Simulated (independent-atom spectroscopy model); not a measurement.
Simulated ion backscattering from a thin film (Rutherford cross sections with L'Ecuyer screening, mean atomic weights, no energy loss or resonances); ideal resolution, and atoms about as light as the ion give no peak. Conditions: 0.3 MeV ¹H ions, scattering angle 165°.

Q: Which composition gives this spectrum?

```
energy (keV)  relative intensity
       234.1                 2.5
       243.5                 3.2
       290.4               100.0
```

In this model the signal per atom, relative to the largest, is 0.0251 for the peak at 234.1, 0.0319 for the peak at 243.5, 1.00 for the peak at 290.4.

A. Sb₆O₅F₈
B. Sb₃O₄F
C. SbOF
D. Sb₃O₇F

A: C. Assignments: 234.1 O, 243.5 F, 290.4 Sb. Intensity over signal per atom gives O 2.5/0.0251 ≈ 100, F 3.2/0.0319 ≈ 100, Sb 100.0/1.00 ≈ 100, in the ratio 1 : 1 : 1.
